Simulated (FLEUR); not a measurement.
# TiSe2 (P-3m1) in FLEUR: single point with PBEsol

Aim: the single point of TiSe2 with PBEsol.

The COD entry that gives the cell may itself be a prediction, so a difference from it is no test against experiment.

Program: FLEUR MaX-R8.1 (later development tree). These are calculated values, not measurements. Logs are shortened: lines on timing, memory, paths and dates and some standing lists are left out, and cuts for length are marked.

### 1 The crystal as given

Symmetry: P-3m1, No. 164, trigonal system. Conventional cell: a = 3.536 Å, b = 3.536 Å, c = 6.004 Å, α = 90.00°, β = 90.00°, γ = 120.00°. Around Se (site symmetry 3m) lie 3 Ti at 2.55 Å. Ti (site symmetry -3m) is surrounded by 6 Se at 2.55 Å.

### 2 Single point, PBEsol

The input, inp.xml:

```xml
<?xml version="1.0" encoding="UTF-8" standalone="no"?>
<fleurInput fleurInputVersion="0.39">
   <comment>
      TiSe2                                                                                               
   </comment>
   <calculationSetup>
      <cutoffs Kmax="4.52" Gmax="14.0" GmaxXC="14.0" numbands="0"/>
      <scfLoop itmax="60" minDistance="0.00001" maxIterBroyd="15" imix="Anderson" alpha="0.05" precondParam="0.0" spinf="2.0" sdNocoIR="T"/>
      <coreElectrons ctail="T" frcor="F" kcrel="0" coretail_lmax="0"/>
      <xcFunctional name="PBEs" relativisticCorrections="F"/>
      <magnetism jspins="1"/>
      <soc l_soc="F" theta="0.0" phi="0.0" spav="F"/>
      <expertModes spex="0" secvar="F"/>
      <geometryOptimization l_f="F" forcealpha="1.0" forcemix="BFGS" epsdisp="0.00001" epsforce="0.00001"/>
      <ldaU l_linMix="F" mixParam="0.05" spinf="1.0"/>
   </calculationSetup>
   <cell>
      <bzIntegration valenceElectrons="44.0" mode="hist" fermiSmearingEnergy="0.00183747">
         <kPointListSelection listName="default-1"/>
         <!-- k-points included here -->
         <xi:include xmlns:xi="http://www.w3.org/2001/XInclude" href="kpts.xml"> </xi:include>
      </bzIntegration>
      <!-- symmetry operations included here -->
      <xi:include xmlns:xi="http://www.w3.org/2001/XInclude" href="sym.xml"> </xi:include>
      <bulkLattice scale="1.0">
         <bravaisMatrix>
            <row-1>    6.6820715765855994     0.0000000000000000     0.0000000000000000</row-1>
            <row-2>   -3.3410357882927997     5.7868437352635045     0.0000000000000000</row-2>
            <row-3>    0.0000000000000000     0.0000000000000000    11.3459156520983981</row-3>
         </bravaisMatrix>
      </bulkLattice>
   </cell>
   <atomSpecies>
      <species name="Selenium (Se)" element="Se" atomicNumber="34">
         <mtSphere radius="2.17" gridPoints="737" logIncrement="0.017"/>
         <atomicCutoffs lmax="9" lnonsphr="9"/>
         <electronConfig flipSpins="F">
            <coreConfig>(1s1/2) (2s1/2) (2p1/2) (2p3/2) (3s1/2) (3p1/2) (3p3/2)</coreConfig>
            <valenceConfig>(3d3/2) (3d5/2) (4s1/2) (4p1/2) (4p3/2)</valenceConfig>
            <stateOccupation state="(4p1/2)" spinUp="0.666667" spinDown="0.666667"/>
            <stateOccupation state="(4p3/2)" spinUp="1.333333" spinDown="1.333333"/>
         </electronConfig>
         <energyParameters s="4" p="4" d="4" f="4"/>
         <lo type="SCLO" l="2" n="3" eDeriv="0"/>
         <lo type="SCLO" l="0" n="4" eDeriv="2"/>
         <lo type="SCLO" l="1" n="4" eDeriv="2"/>
         <lo type="SCLO" l="3" n="4" eDeriv="2"/>
      </species>
      <species name="Titanium (Ti)" element="Ti" atomicNumber="22">
         <mtSphere radius="2.17" gridPoints="737" logIncrement="0.016"/>
         <atomicCutoffs lmax="9" lnonsphr="9"/>
         <electronConfig flipSpins="F">
            <coreConfig>(1s1/2) (2s1/2) (2p1/2) (2p3/2)</coreConfig>
            <valenceConfig>(3s1/2) (3p1/2) (3p3/2) (4s1/2) (3d3/2) (3d5/2)</valenceConfig>
            <stateOccupation state="(3d3/2)" spinUp="0.400000" spinDown="0.400000"/>
            <stateOccupation state="(3d5/2)" spinUp="0.600000" spinDown="0.600000"/>
         </electronConfig>
         <energyParameters s="4" p="4" d="3" f="4"/>
         <lo type="SCLO" l="0" n="3" eDeriv="0"/>
         <lo type="SCLO" l="1" n="3" eDeriv="0"/>
         <lo type="SCLO" l="1" n="3" eDeriv="1"/>
         <lo type="SCLO" l="2" n="3" eDeriv="2"/>
         <lo type="SCLO" l="3" n="4" eDeriv="2"/>
      </species>
   </atomSpecies>
   <atomGroups>
      <atomGroup species="Selenium (Se)">
         <relPos label="                   1">-1.000/3.000 1.000/3.000 -.2552000000</relPos>
         <relPos label="                   2">1.000/3.000 -1.000/3.000 .2552000000</relPos>
         <force calculate="T" relaxXYZ="TTT"/>
      </atomGroup>
      <atomGroup species="Titanium (Ti)">
         <relPos label="                   3">.0000000000 .0000000000 .0000000000</relPos>
         <force calculate="T" relaxXYZ="TTT"/>
      </atomGroup>
   </atomGroups>
   <output dos="F" band="F" slice="F">
      <checks vchk="F" cdinf="F"/>
      <bandDOS minEnergy="-.5*Htr" maxEnergy="0.5*Htr" sigma="0.015" storeEVData="T"/>
      <vacuumDOS vacdos="F" integ="F" star="F" nstars="0" locx1="0.0" locy1="0.0" locx2="0.0" locy2="0.0" nstm="0" tworkf="0.0"/>
      <unfoldingBand unfoldBand="F" supercellX="1" supercellY="1" supercellZ="1"/>
      <plotting iplot="0" polar="F">
         <plot TwoD="T" vec1="  1.0  0.0  0.0" vec2="  0.0  1.0  0.0" vec3="  0.0  0.0  1.0" zero="  0.0  0.0  0.0" file="plot"/>
      </plotting>
      <chargeDensitySlicing numkpt="0" minEigenval="0.0" maxEigenval="0.0" nnne="0" pallst="F"/>
      <specialOutput eonly="F"/>
      <moessbauerParams electricFieldGradient="T" isomerShift="T" coreHyperfine="T" valenceHyperfine="T"/>
      <magneticCircularDichroism mcd="F" energyLo="-10.0" energyUp="0.0"/>
   </output>
  <!-- We include the file relax.xml here to enable relaxations (see documentation) -->
  <xi:include xmlns:xi="http://www.w3.org/2001/XInclude" href="relax.xml"> <xi:fallback/> </xi:include>
</fleurInput>
```

The input, crystal.txt:

```
TiSe2
&input cartesian=F /
3.5360000000  0.0000000000  0.0000000000
-1.7680000000  3.0622658278  0.0000000000
0.0000000000  0.0000000000  6.0040000000
1.8897261246
1.0 1.0 1.0

3
34 0.6666666667  0.3333333333  0.7448000000
34 0.3333333333  0.6666666667  0.2552000000
22 0.0000000000  0.0000000000  0.0000000000

&kpt div1=9 div2=9 div3=5 gamma=T /
```

Potentials or basis: all-electron, FLAPW.

On the command line:

```console
inpgen -f crystal.txt -profile fastHighL
# inp.xml edited to the form shown
mpirun -n 4 fleur_MPI -pe_per_kpt 1
```

Output:

```text
Welcome to FLEUR        (www.flapw.de)
      MaX-Release 8.1          (www.max-centre.eu)

 ========== k-point set info ==========
 Selected k-point list: default-1
 k-point list type: mesh
 9 x 9 x 5
 Number of k points: 50

 ------------Calculation Setup---------------------------
 Number of MPI-tasks      :            4
 Number of PE/node        :            4
 Number of OMP-threads    :            1
 Using exactly            1  PE per kpt
 k-points in parallel     :            4
 pe's per k-point         :            1
 No of k-point loops      :           12
 Info/Warning             : your k-point parallelism is not fully load-balanced
 Using exactly            1  PE per kpt
 Using exactly            1  PE per kpt
 Using exactly            1  PE per kpt
 Eigenvalue solver        :       lapack
 Number of basis functions:          806
 Approximate size of matrices (H+S) per k-point:         0.010 GB
 --------------------------------------------------------
 Iteration:     1   Distance:       7.79808971 me/bohr^3
 Iteration:     2   Distance:       6.97213697 me/bohr^3
 Iteration:     3   Distance:       3.65078749 me/bohr^3
 Iteration:     4   Distance:       2.19863506 me/bohr^3
 Iteration:     5   Distance:       2.01086752 me/bohr^3
 Iteration:     6   Distance:       0.50060380 me/bohr^3
 Iteration:     7   Distance:       0.38798617 me/bohr^3
 Iteration:     8   Distance:       0.09231674 me/bohr^3
 Iteration:     9   Distance:       0.03645434 me/bohr^3
 Iteration:    10   Distance:       0.01747083 me/bohr^3
 Iteration:    11   Distance:       0.00299464 me/bohr^3
 Iteration:    12   Distance:       0.00296768 me/bohr^3
 Iteration:    13   Distance:       0.00038181 me/bohr^3
 Iteration:    14   Distance:       0.00065592 me/bohr^3
 Iteration:    15   Distance:       0.00007826 me/bohr^3
 Iteration:    16   Distance:       0.00005246 me/bohr^3
 Iteration:    17   Distance:       0.00002935 me/bohr^3
 Iteration:    18   Distance:       0.00000674 me/bohr^3

 ********************************************************************
 Run finished successfully
 Stop message:
   all done
 ********************************************************************
```

It took 46 s on 4 MPI ranks of Intel Xeon Platinum 8488C (Sapphire Rapids), shared host.

Results:

| Property | Result |
| --- | --- |
| Free energy | -155381.7770 eV |
| Band gap on the k mesh | none (metal or under the smearing width) |
| Valence electrons inside the program's atomic spheres | Se 13.82; Ti 9.82 (radii Se 2.17, Ti 2.17 bohr) |

Core levels (eV from the Fermi level):
```
atom                                                                                                 levels
1 Se  1s1/2 -12485.3, 2s1/2 -1599.4, 2p1/2 -1434.5, 2p3/2 -1392.8, 3s1/2 -207.2, 3p1/2 -150.8, 3p3/2 -145.0
2 Se  1s1/2 -12485.3, 2s1/2 -1599.4, 2p1/2 -1434.5, 2p3/2 -1392.8, 3s1/2 -207.2, 3p1/2 -150.8, 3p3/2 -145.0
3 Ti                                                1s1/2 -4857.1, 2s1/2 -531.3, 2p1/2 -442.8, 2p3/2 -437.1
```
